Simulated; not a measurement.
**Quadrupolar parameters in ZrO2**

The cell is a refined structure from the COD, ions relaxed with PBE at fixed cell.

Space group P2_1/c (No. 14); a = 5.0701, b = 5.2095, c = 5.1975 Å, β = 98.44°.

```
site  Wyckoff  site symmetry       x       y       z
  Zr       4e              1  0.2769  0.0402  0.2106
  O5       4e              1  0.0836  0.3614  0.3195
  O9       4e              1  0.4451  0.7603  0.4850
```

One atom of each set is listed.

The numbers come from a DFT calculation (PBE, plane waves and PAW, scalar-relativistic, 420 eV cutoff, Γ-centred 4×4×4 k-points, Fermi–Dirac smearing 0.02 eV).

C_Q = eQV_zz/h, which is 24.18 MHz for Q = 1 b and V_zz = 10²¹ V/m²; η = (V_xx − V_yy)/V_zz.

⁹¹Zr: I = 5/2, Q = -176.0 mb; ¹⁷O: I = 5/2, Q = -25.58 mb. Q values from Pyykkö, Mol. Phys. 116, 1328 (2018).

**Question.** Give the quadrupolar parameters of the distinct sites.

**Answer.** 

| site | atoms | first shell | V_xx, V_yy, V_zz (10²¹ V/m²) | η | C_Q (MHz) |
| --- | --- | --- | --- | --- | --- |
| Zr | 4 | 7 O at 2.04–2.22 Å | -2.40, -4.69, 7.09 | 0.32 | -30.2 |
| O5 | 4 | 3 Zr at 2.04–2.18 Å | -0.077, -1.39, 1.47 | 0.90 | -0.909 |
| O9 | 4 | 4 Zr at 2.13–2.22 Å | 0.23, 1.10, -1.33 | 0.66 | 0.823 |

At this cell the PBE pressure is 10 GPa, so with PBE the cell would grow if it were relaxed. Without spin–orbit coupling (the program notes it for Zr) the gradients can shift by some per cent, and by up to a factor of two, as the program warns.

The relaxation (4 steps) took 56 s of wall time (56 s of CPU time) and 0.51 GiB at its peak, on 1 thread of Arm Neoverse V1 (aarch64; 8 cores open to the job, memory cap 2.5 GiB, no GPU), a shared host with a load of 0.7 a core.
